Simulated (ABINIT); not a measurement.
# InP (F-43m) in ABINIT: notebook

Aim: see how the results for InP move with the level of theory and the settings. Levels: PBE, RPBE. Tasks: band structure, equation of state.

Everything below comes from runs of ABINIT 10.8.3 (patched build). Logs are shortened: lines on timing, memory, paths and dates and some standing lists are left out, and cuts for length are marked. The log counts tension as positive stress, the text compression.

**Experimental background.**

A printed reference work, data compilation reports, for a bulk crystal of InP at 1.6 K: band gap 1.4236 eV (direct).

How close the calculation comes is told below.

## (1) The crystal as given

Symmetry: F-43m, No. 216, cubic system. The conventional cell has a = 5.861 Å, b = 5.861 Å, c = 5.861 Å, α = 90.00°, β = 90.00°, γ = 90.00°. In (site symmetry -43m) has 4 P at 2.54 Å as nearest neighbours. P (site symmetry -43m) has 4 In at 2.54 Å as nearest neighbours.

## (2) Band structure, PBE

The input, run.abi:

```
# Datasets: ground state, then fixed potential
ndtset 2

# Pseudopotentials
pp_dirpath "./"
pseudos "In.upf, P.upf"

# Structure
acell 3*1.0
rprim
     0.0000000000     5.5378424082     5.5378424082
     5.5378424082     0.0000000000     5.5378424082
     5.5378424082     5.5378424082     0.0000000000
ntypat 2
znucl 49 15
natom 2
typat 1 2
xred
     0.0000000000     0.0000000000     0.0000000000
     0.7500000000     0.7500000000     0.7500000000

# Plane-wave basis
ecut 952.398519 eV

# Exchange and correlation
ixc 11

# Bands and occupations
occopt 3
tsmear 0.05 eV

# SCF cycle
nstep 100

# Output
iomode 3
prtwf 0
prteig 0
prtebands 0
prtden1 1

# Dataset 1
kptopt1 1
ngkpt1 8 8 8
nshiftk1 1
shiftk1 0.0 0.0 0.0
nband1 13
tolvrs1 1.0e-10

# Dataset 2: bands along G-X-W-K-G-L-U-W-L-K
iscf2 -2
getden2 1
nband2 17
nbdbuf2 2
tolwfr2 1.0e-12
kptopt2 -9
ndivsm2 5
prteig2 1
prtvol2 -3
kptbounds2
     0.0000000000     0.0000000000     0.0000000000
     0.5000000000     0.0000000000     0.5000000000
     0.5000000000     0.2500000000     0.7500000000
     0.3750000000     0.3750000000     0.7500000000
     0.0000000000     0.0000000000     0.0000000000
     0.5000000000     0.5000000000     0.5000000000
     0.6250000000     0.2500000000     0.6250000000
     0.5000000000     0.2500000000     0.7500000000
     0.5000000000     0.5000000000     0.5000000000
     0.3750000000     0.3750000000     0.7500000000
```

Potentials or basis: PseudoDojo NC SR PBE v0.5 standard.

The run is started by

```
$ abinit run.abi > log 2>&1
```

run.abo:

```text
.Version 10.8.3 of ABINIT
 DATASET    1 : space group F-4 3 m (#216); Bravais cF (face-center cubic)
================================================================================
 Values of the parameters that define the memory need for DATASET  1.
     intxc =       0    ionmov =       0      iscf =       7    lmnmax =       6
     lnmax =       6     mgfft =      45  mpssoang =       3    mqgrid =    3001
     natom =       2  nloc_mem =       1    nspden =       1   nspinor =       1
    nsppol =       1      nsym =      24    n1xccc =    2501    ntypat =       2
    occopt =       3   xclevel =       2
       mpw =        3380          nfft =       91125          nkpt =          29
================================================================================
================================================================================

 DATASET    2 : space group F-4 3 m (#216); Bravais cF (face-center cubic)
================================================================================
 Values of the parameters that define the memory need for DATASET  2.
     intxc =       0    ionmov =       0      iscf =      -2    lmnmax =       6
     lnmax =       6     mgfft =      45  mpssoang =       3    mqgrid =    3001
     natom =       2  nloc_mem =       1    nspden =       1   nspinor =       1
    nsppol =       1      nsym =      24    n1xccc =    2501    ntypat =       2
    occopt =       3   xclevel =       2
       mpw =        3389          nfft =       91125          nkpt =          87
================================================================================
================================================================================

--------------------------------------------------------------------------------
------------- Echo of variables that govern the present computation ------------
--------------------------------------------------------------------------------
 -outvars: echo values of preprocessed input variables --------
            acell      1.0000000000E+00  1.0000000000E+00  1.0000000000E+00 Bohr
              amu      1.14820000E+02  3.09737620E+01
             ecut      3.50000000E+01 Hartree
           getden1          0
           getden2          1
             iscf1          7
             iscf2         -2
              ixc          11
           jdtset        1    2
           kptopt1          1
           kptopt2         -9
         kptrlatt        8    0    0      0    8    0      0    0    8
          kptrlen1     6.26535347E+01
          kptrlen2     3.00000000E+01
            natom           2
            nband1         13
            nband2         17
           nbdbuf1          0
           nbdbuf2          2
           ndtset           2
           ndivsm1          0
           ndivsm2          5
            ngfft          45      45      45
             nkpt1         29
             nkpt2         87
            nstep         100
             nsym          24
           ntypat           2
           occopt           3
        prtebands           0
           prteig1          0
           prteig2          1
           prtvol1          0
           prtvol2         -3
            prtwf           0
            rprim      0.0000000000E+00  5.5378424082E+00  5.5378424082E+00
                       5.5378424082E+00  0.0000000000E+00  5.5378424082E+00
                       5.5378424082E+00  5.5378424082E+00  0.0000000000E+00
           shiftk1     0.00000000E+00  0.00000000E+00  0.00000000E+00
           shiftk2     5.00000000E-01  5.00000000E-01  5.00000000E-01
          spgroup         216
           tolvrs1     1.00000000E-10
           tolvrs2     0.00000000E+00
           tolwfr1     0.00000000E+00
           tolwfr2     1.00000000E-12
           tsmear      1.83746611E-03 Hartree
            typat      1  2
           xangst      0.0000000000E+00  0.0000000000E+00  0.0000000000E+00
                       4.3957499970E+00  4.3957499970E+00  4.3957499970E+00
            xcart      0.0000000000E+00  0.0000000000E+00  0.0000000000E+00
                       8.3067636123E+00  8.3067636123E+00  8.3067636123E+00
             xred      0.0000000000E+00  0.0000000000E+00  0.0000000000E+00
                       7.5000000000E-01  7.5000000000E-01  7.5000000000E-01
            znucl       49.00000   15.00000

================================================================================
[... 8 lines left out ...]
--- !DatasetInfo
[... 188 lines left out ...]
 Non-SCF case, kpt    1 (  0.00000  0.00000  0.00000), residuals and eigenvalues=
  3.86E-13  9.98E-13  7.18E-13  6.27E-13  3.24E-13  9.22E-13  3.72E-13  3.09E-13
  3.16E-13  8.49E-13  6.93E-13  6.38E-13  5.86E-13  6.70E-13  8.31E-13  7.29E-11
  9.43E-13
 -3.5912E-01 -3.5912E-01 -3.5912E-01 -3.5365E-01 -3.5365E-01 -2.5910E-01
  1.6417E-01  1.6417E-01  1.6417E-01  1.9031E-01  3.1457E-01  3.1457E-01
  3.1457E-01  4.7978E-01  5.1017E-01  5.1017E-01  5.7727E-01
 Non-SCF case, kpt    2 (  0.03571  0.00000  0.03571), residuals and eigenvalues=
  8.08E-13  8.84E-13  9.55E-13  6.19E-13  4.32E-13  4.34E-13  5.73E-13  2.85E-13
  6.82E-13  9.94E-13  6.25E-13  8.25E-13  7.35E-13  6.97E-13  6.83E-13  5.39E-12
  3.41E-06
 -3.5923E-01 -3.5908E-01 -3.5908E-01 -3.5366E-01 -3.5363E-01 -2.5838E-01
  1.5358E-01  1.6232E-01  1.6232E-01  2.0083E-01  3.1213E-01  3.1706E-01
  3.1706E-01  4.8380E-01  5.0154E-01  5.1062E-01  5.7888E-01
[... 581 lines left out ...]
 Non-SCF case, kpt   86 (  0.38889  0.38889  0.72222), residuals and eigenvalues=
  2.96E-13  3.01E-13  3.68E-13  5.04E-13  4.21E-13  7.61E-13  7.95E-13  6.56E-13
  9.14E-13  9.72E-13  5.12E-13  5.71E-13  9.72E-13  7.03E-13  3.87E-13  1.01E-07
  1.02E-06
 -3.6460E-01 -3.5664E-01 -3.5600E-01 -3.5444E-01 -3.5300E-01 -1.7425E-01
 -4.0274E-02  4.1964E-02  9.6442E-02  2.5435E-01  3.3680E-01  4.2926E-01
  4.2981E-01  4.6720E-01  5.2170E-01  6.3989E-01  6.7694E-01
 Non-SCF case, kpt   87 (  0.37500  0.37500  0.75000), residuals and eigenvalues=
  2.86E-13  5.98E-13  4.25E-13  6.06E-13  6.13E-13  4.40E-13  9.55E-13  5.08E-13
  5.02E-13  8.85E-13  6.86E-13  5.23E-13  4.98E-13  5.30E-13  7.61E-13  9.44E-07
  2.46E-03
 -3.6481E-01 -3.5646E-01 -3.5585E-01 -3.5461E-01 -3.5291E-01 -1.7243E-01
 -4.1841E-02  4.2800E-02  9.3005E-02  2.5095E-01  3.2571E-01  4.4057E-01
  4.4158E-01  4.6769E-01  5.2734E-01  6.3812E-01  6.8474E-01

--- !ResultsGS
iteration_state: {dtset: 2, }
comment   : Summary of ground state results
lattice_vectors:
- [  0.0000000,   5.5378424,   5.5378424, ]
- [  5.5378424,   0.0000000,   5.5378424, ]
- [  5.5378424,   5.5378424,   0.0000000, ]
lattice_lengths: [   7.83169,    7.83169,    7.83169, ]
lattice_angles: [ 60.000,  60.000,  60.000, ] # degrees, (23, 13, 12)
lattice_volume:   3.3966576E+02
convergence: {deltae:  0.000E+00, res2:  0.000E+00, residm:  9.978E-13, diffor:  0.000E+00, }
etotal    :  -7.33936651E+01
entropy   :   0.00000000E+00
fermie    :   1.78393513E-01
cartesian_stress_tensor: null
pressure_GPa: null
xred      :
- [  0.0000E+00,   0.0000E+00,   0.0000E+00, In]
- [  7.5000E-01,   7.5000E-01,   7.5000E-01,  P]
cartesian_forces: null
force_length_stats: {min: null, max: null, mean: null, }
...

 Integrated electronic density in atomic spheres:
 ------------------------------------------------
 Atom  Sphere_radius  Integrated_density
    1        2.00000          9.89519106
    2        2.00000          2.75794785
================================================================================

 ----iterations are completed or convergence reached----

 Mean square residual over all n,k,spin=   62.339E-14; max=  99.776E-14
 reduced coordinates (array xred) for    2 atoms
       0.000000000000      0.000000000000      0.000000000000
       0.750000000000      0.750000000000      0.750000000000

 cartesian coordinates (angstrom) at end:
    1      0.00000000000000     0.00000000000000     0.00000000000000
    2      4.39574999700532     4.39574999700532     4.39574999700532
 length scales=  1.000000000000  1.000000000000  1.000000000000 bohr
              =  0.529177210544  0.529177210544  0.529177210544 angstroms
 Eigenvalues (hartree) for nkpt=  87  k points:
 kpt#   1, nband= 17, wtk=  1.00000, kpt=  0.0000  0.0000  0.0000 (reduced coord)
  -0.35912   -0.35912   -0.35912   -0.35365   -0.35365   -0.25910    0.16417    0.16417
   0.16417    0.19031    0.31457    0.31457    0.31457    0.47978    0.51017    0.51017
   0.57727
 kpt#   2, nband= 17, wtk=  1.00000, kpt=  0.0357  0.0000  0.0357 (reduced coord)
  -0.35923   -0.35908   -0.35908   -0.35366   -0.35363   -0.25838    0.15358    0.16232
   0.16232    0.20083    0.31213    0.31706    0.31706    0.48380    0.50154    0.51062
   0.57888
 kpt#   3, nband= 17, wtk=  1.00000, kpt=  0.0714  0.0000  0.0714 (reduced coord)
  -0.35953   -0.35894   -0.35894   -0.35372   -0.35358   -0.25623    0.13574    0.15716
   0.15716    0.21831    0.30553    0.32417    0.32417    0.48198    0.49592    0.51196
   0.58358
 kpt#   4, nband= 17, wtk=  1.00000, kpt=  0.1071  0.0000  0.1071 (reduced coord)
  -0.36001   -0.35872   -0.35872   -0.35381   -0.35351   -0.25269    0.11688    0.14960
   0.14960    0.23612    0.29630    0.33498    0.33498    0.46103    0.51316    0.51417
   0.59203
 kpt#   5, nband= 17, wtk=  1.00000, kpt=  0.1429  0.0000  0.1429 (reduced coord)
[... 317 lines left out ...]
   0.10563    0.26213    0.34152    0.39929    0.41197    0.48561    0.52332    0.60477
   0.64187
 kpt#  85, nband= 17, wtk=  1.00000, kpt=  0.4028  0.4028  0.6944 (reduced coord)
  -0.36437   -0.35685   -0.35622   -0.35425   -0.35307   -0.17741   -0.03896    0.04546
   0.10072    0.25837    0.34340    0.41490    0.41637    0.47524    0.52079    0.62745
   0.65747
 kpt#  86, nband= 17, wtk=  1.00000, kpt=  0.3889  0.3889  0.7222 (reduced coord)
  -0.36460   -0.35664   -0.35600   -0.35444   -0.35300   -0.17425   -0.04027    0.04196
   0.09644    0.25435    0.33680    0.42926    0.42981    0.46720    0.52170    0.63989
   0.67694
 kpt#  87, nband= 17, wtk=  1.00000, kpt=  0.3750  0.3750  0.7500 (reduced coord)
  -0.36481   -0.35646   -0.35585   -0.35461   -0.35291   -0.17243   -0.04184    0.04280
   0.09300    0.25095    0.32571    0.44057    0.44158    0.46769    0.52734    0.63812
   0.68474

== END DATASET(S) ==============================================================
================================================================================

 -outvars: echo values of variables after computation  --------
            acell      1.0000000000E+00  1.0000000000E+00  1.0000000000E+00 Bohr
           etotal1    -7.3393665112E+01
            fcart1    -0.0000000000E+00 -0.0000000000E+00 -0.0000000000E+00
                      -0.0000000000E+00 -0.0000000000E+00 -0.0000000000E+00
            rprim      0.0000000000E+00  5.5378424082E+00  5.5378424082E+00
                       5.5378424082E+00  0.0000000000E+00  5.5378424082E+00
                       5.5378424082E+00  5.5378424082E+00  0.0000000000E+00
           strten1    -1.1589050020E-04 -1.1589050020E-04 -1.1589050020E-04
                       0.0000000000E+00  0.0000000000E+00  0.0000000000E+00
           xangst      0.0000000000E+00  0.0000000000E+00  0.0000000000E+00
                       4.3957499970E+00  4.3957499970E+00  4.3957499970E+00
             xred      0.0000000000E+00  0.0000000000E+00  0.0000000000E+00
                       7.5000000000E-01  7.5000000000E-01  7.5000000000E-01
 Calculation completed.
```

Wall time 2.8 min (1 thread of Arm Neoverse V2, shared host); peak memory 0.15 GiB.

What came out:

```yaml
Free_energy: -1997.1434 eV
Pressure: 3.4 GPa
Band_gap_on_the_k_mesh: 0.71 eV, direct
Band_gap_along_the_path: 0.71 eV, direct
Valence_electrons_inside_the_program's_atomic_spheres: In 9.90; P 2.76
```

Levels at the corners of the path, in eV from the valence-band top:
```csv
point,band 7,band 8,band 9,band 10,band 11,band 12
Γ,0.00,0.00,0.00,0.71,4.09,4.09
X,-5.75,-2.32,-2.32,1.76,2.27,9.23
W,-5.60,-2.95,-2.91,4.30,4.38,5.58
K,-5.61,-3.30,-1.94,2.36,4.40,7.52
Γ,0.00,0.00,0.00,0.71,4.09,4.09
L,-5.73,-0.97,-0.97,1.50,4.81,4.81
U,-5.61,-3.30,-1.94,2.36,4.40,7.52
W,-5.60,-2.95,-2.91,4.30,4.38,5.58
L,-5.73,-0.97,-0.97,1.50,4.81,4.81
K,-5.61,-3.30,-1.94,2.36,4.40,7.52
```

Caveat: spin-orbit coupling is left out, which moves the levels of the heavy elements.

## (3) Equation of state, PBE

The input, run.abi:

```
# Datasets: one volume each
ndtset 7
getwfk -1
scalecart1 3*0.9795861087
scalecart2 3*0.9864848297
scalecart3 3*0.9932883884
scalecart4 3*1.0000000000
scalecart5 3*1.0066227096
scalecart6 3*1.0131594038
scalecart7 3*1.0196128224

# Pseudopotentials
pp_dirpath "./"
pseudos "In.GGA_PBE-JTH_sp.xml, P.GGA_PBE-JTH.xml"

# Structure
acell 3*1.0 Angstrom
rprim
     0.0000000000     2.9305000000     2.9305000000
     2.9305000000     0.0000000000     2.9305000000
     2.9305000000     2.9305000000     0.0000000000
ntypat 2
znucl 49 15
natom 2
typat 1 2
xred
     0.0000000000     0.0000000000     0.0000000000
     0.7500000000     0.7500000000     0.7500000000

# Plane-wave basis
ecut 20.0
pawecutdg 40.0

# k points
kptopt 1
ngkpt 8 8 8
nshiftk 1
shiftk 0.0 0.0 0.0

# Exchange and correlation
ixc 11

# Bands and occupations
nband 8
occopt 3
tsmear 0.05 eV

# SCF cycle
nstep 100
tolvrs 1.0e-9

# Output
iomode 3
prtwf 1
prtden 0
prteig 0
prtebands 0
```

Potentials or basis: JTH PAW PBE v2.0 sp.

The run is started by

```
$ abinit run.abi > log 2>&1
```

It took 54 s on 1 thread of Arm Neoverse V2, shared host; peak memory 0.16 GiB.

It converged, with:

| Property | Result |
| --- | --- |
| Equilibrium volume | 27.20 Å³/atom (rough: see the caveat) |
| Bulk modulus | 61 GPa (rough) |

Energy against volume, from the lowest point:
```csv
volume (Å³/atom),energy (meV/atom)
23.657,113.26
24.160,79.47
24.663,52.53
25.167,31.71
25.670,16.37
26.173,5.97
26.677,0.00
```

Caveat: the cutoff is too short for stress, so the log's stress isn't used; pressures at fixed basis lie under the slope of the energies; the minimum lies near or beyond the end of the volumes run; this set keeps more shells in the core, which shifts pressures and gaps.

## (4) Equation of state, RPBE

run.abi, as its differences from that of step 3:

```diff
@@ -13,10 +13,10 @@
 pp_dirpath "./"
-pseudos "In.GGA_PBE-JTH_sp.xml, P.GGA_PBE-JTH.xml"
+pseudos "In.GGA_PBE-JTH.xml, P.GGA_PBE-JTH.xml"
 
 # Structure
-acell 3*1.0 Angstrom
+acell 4.1443528445 4.1443528445 4.1443528445 Angstrom
 rprim
-     0.0000000000     2.9305000000     2.9305000000
-     2.9305000000     0.0000000000     2.9305000000
-     2.9305000000     2.9305000000     0.0000000000
+     0.0000000000     0.7071067812     0.7071067812
+     0.7071067812     0.0000000000     0.7071067812
+     0.7071067812     0.7071067812     0.0000000000
 ntypat 2
@@ -40,6 +40,6 @@
 # Exchange and correlation
-ixc 11
+ixc 15
 
 # Bands and occupations
-nband 8
+nband 13
 occopt 3
@@ -57 +57,2 @@
 prtebands 0
+enunit 1
```

Potentials or basis: JTH PAW PBE v2.0.

The run is started by

```
$ abinit run.abi > log 2>&1
```

Wall time 93 s (1 thread of Arm Neoverse V2, shared host); peak memory 0.15 GiB.

It converged, with:

- Equilibrium volume: 27.25 Å³/atom (rough: see the caveat)
- Bulk modulus: 54 GPa (rough)

Energy against volume, from the lowest point:
```tsv
volume (Å³/atom)	energy (meV/atom)
23.657	102.37
24.160	72.09
24.663	47.96
25.167	29.22
25.670	15.14
26.173	5.64
26.677	0.00
```

Caveat: the cutoff is too short for stress, so the log's stress isn't used; pressures at fixed basis lie under the slope of the energies; the minimum lies near or beyond the end of the volumes run; the PAW data sets were made with another functional, which shifts forces and pressure a little.

## (5) Against experiment

Step 2. Measured gap of InP: 1.4236 eV (direct; 1.6 K; a printed reference work, data compilation). This calculation gives 0.71 eV (-0.71 eV). Spin-orbit coupling on In is left out. The value is that of PBE, without temperature or zero-point motion. Semilocal functionals fall short of measured gaps as a rule.
